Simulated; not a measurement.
Input and command of a calculation (plane waves; scalar-relativistic PAW potentials unless the input names others):

```yaml
crystal:
  lattice:
    - [0.0, -4.827704997, 0.0]
    - [0.0, 0.0, -3.2379909379]
    - [9.6554099939, 0.0, 0.0]
  atoms:
    - { symbol: Sn, position: [1.0, 0.0, 0.0] }
    - { symbol: Sn, position: [1.0, 0.0, 0.5] }
    - { symbol: Sn, position: [0.5, 0.5, 0.25] }
    - { symbol: Sn, position: [0.5, 0.5, 0.75] }
    - { symbol: O, position: [0.6933949136, 0.0, 0.1533025432] }
    - { symbol: O, position: [0.6933949136, 0.0, 0.6533025432] }
    - { symbol: O, position: [0.1933949136, 0.5, 0.0966974568] }
    - { symbol: O, position: [0.1933949136, 0.5, 0.5966974568] }
    - { symbol: O, position: [0.3066050864, 0.0, 0.3466974568] }
    - { symbol: O, position: [0.3066050864, 0.0, 0.8466974568] }
    - { symbol: O, position: [0.8066050864, 0.5, 0.4033025432] }
    - { symbol: O, position: [0.8066050864, 0.5, 0.9033025432] }
basis:
  ecutwfc: 420
kpoints:
  mp_grid: { grid: [6, 8, 3] }
hamiltonian:
  xc: pbe
scf:
  occupations: { method: gaussian, width: 0.05 }
  max_iter: 80
output:
  forces: true
  eigenvalues: true
  stress: true
total_charge: 6
```

```bash
dft run input.yaml --threads 2 --pin off --max-ram 5120MiB --backend cpu --events-out ev --progress --plain --runs-dir out
```

Abridged log:
```
Basis set: ecut = 420 eV, 2959 PW (Γ), exchange–correlation on 72×48×144 points (8 copies of the dense FFT grid, shifted against one another)
Bands: 61, of which v1, the nominal top of the filled ones, is band 49 counted from 1 (48 counted from 0)
Symmetry: 16 space group operations
k-points: 40 of 144
SCF iter   1: F=—  HF=-28692.659066 eV  |F-HF|=—  |Δ(HF+E_count)|=         —  Δρ=1.36e-1  dr2=2.17e1  ethr=1.77e-3  ⟨swp⟩=5.7  Hψ=10200  notcnv=0  defer=61
SCF iter   2: F=—  HF=-28683.695229 eV  |F-HF|=—  |Δ(HF+E_count)|=    8.96e0  Δρ=9.56e-2  dr2=7.05e0  ethr=1.77e-3  ⟨swp⟩=4.1  Hψ=7380  notcnv=0  defer=187
SCF iter   3: F=—  HF=-28680.723166 eV  |F-HF|=—  |Δ(HF+E_count)|=    2.97e0  Δρ=3.10e-2  dr2=6.98e-1  ethr=1.77e-3  ⟨swp⟩=3.4  Hψ=5287  notcnv=0  defer=175
SCF iter   4: F=—  HF=-28680.485900 eV  |F-HF|=—  |Δ(HF+E_count)|=   2.37e-1  Δρ=7.64e-3  dr2=6.36e-2  ethr=7.12e-4  ⟨swp⟩=3.2  Hψ=4356  notcnv=0  defer=175
SCF iter   5: F=—  HF=-28680.471722 eV  |F-HF|=—  |Δ(HF+E_count)|=   1.42e-2  Δρ=2.86e-3  dr2=9.41e-3  ethr=6.49e-5  ⟨swp⟩=2.0  Hψ=4305  notcnv=0  defer=181
SCF iter   6: F=—  HF=-28680.476104 eV  |F-HF|=—  |Δ(HF+E_count)|=   4.38e-3  Δρ=8.16e-4  dr2=6.79e-4  ethr=9.60e-6  ⟨swp⟩=2.4  Hψ=3780  notcnv=0  defer=181
SCF iter   7: F=—  HF=-28680.476369 eV  |F-HF|=—  |Δ(HF+E_count)|=   2.66e-4  Δρ=3.22e-4  dr2=6.72e-5  ethr=6.93e-7  ⟨swp⟩=2.1  Hψ=3321  notcnv=0  defer=181
SCF iter   8: F=—  HF=-28680.476245 eV  |F-HF|=—  |Δ(HF+E_count)|=   1.24e-4  Δρ=1.09e-4  dr2=7.76e-6  ethr=6.86e-8  ⟨swp⟩=2.3  Hψ=3748  notcnv=0  defer=181
SCF iter   9: F=-28680.476244 eV  HF=-28680.476244 eV  |F-HF|=5.58e-8  |Δ(HF+E_count)|=   5.61e-7  Δρ=5.97e-6  dr2=2.98e-8  ethr=1.02e-10  ⟨swp⟩=13.0  Hψ=14538  notcnv=0
SCF 1 converged in 9 iterations: F = -28680.476244 eV  dr2 = 2.98e-8
SCF converged after 9 iterations
Free energy (F): -28680.476244 eV
Harris-Foulkes:  -28680.476244 eV  (|F-HF|=5.58e-8)
Internal energy: -28680.435907 eV  (E = F + TS)
E sigma→0 (E₀):  -28680.456075 eV
Entropy (-TS):   -0.040338 eV (-3.361 meV/atom)
Fermi energy:    6.578307 eV
--- Forces (eV/Å), atoms counted from 1 ---
  atom   1  Sn     0.00000000     0.00000000     0.00000000
  atom   2  Sn     0.00000000     0.00000000     0.00000000
  atom   3  Sn     0.00000000     0.00000000     0.00000000
  atom   4  Sn     0.00000000     0.00000000     0.00000000
  atom   5  O     -0.12432491    -0.12432535     0.00000000
  atom   6  O     -0.12432491    -0.12432535     0.00000000
  atom   7  O      0.12432491    -0.12432535     0.00000000
  atom   8  O      0.12432491    -0.12432535     0.00000000
  atom   9  O      0.12432491     0.12432535     0.00000000
  atom  10  O      0.12432491     0.12432535     0.00000000
  atom  11  O     -0.12432491     0.12432535     0.00000000
  atom  12  O     -0.12432491     0.12432535     0.00000000
--- Stress (GPa, compression-positive) ---
       15.645593       0.000000       0.000000
        0.000000      15.645733       0.000000
        0.000000       0.000000      27.584622
  P = ⅓ Tr σ = 19.6253 GPa (196.253 kbar)
```

**Question.** Find the fault.

**Answer.** The fault is a net charge on a solid that should be neutral, 6 electrons a cell too few, offset by a uniform background, so that energy and pressure hang on that convention (total_charge: not typed → 6, the first being the value of the sound run). Setting it back cures it. The run converged all the same, with a total energy on another zero, pressure 19.63 GPa (with the neutralising background of the charged cell), largest force 0.176 eV/Å, no gap on the mesh, so convergence alone doesn't show that an input is right. A reference run from the same start on usual settings converged with pressure 0.00 GPa, largest force 0.004 eV/Å, gap on the mesh 0.68 eV.

The run took 5 s on 2 threads of AMD EPYC 9R45 96-Core Processor (Zen 5), on a shared host, peak memory 0.64 GiB.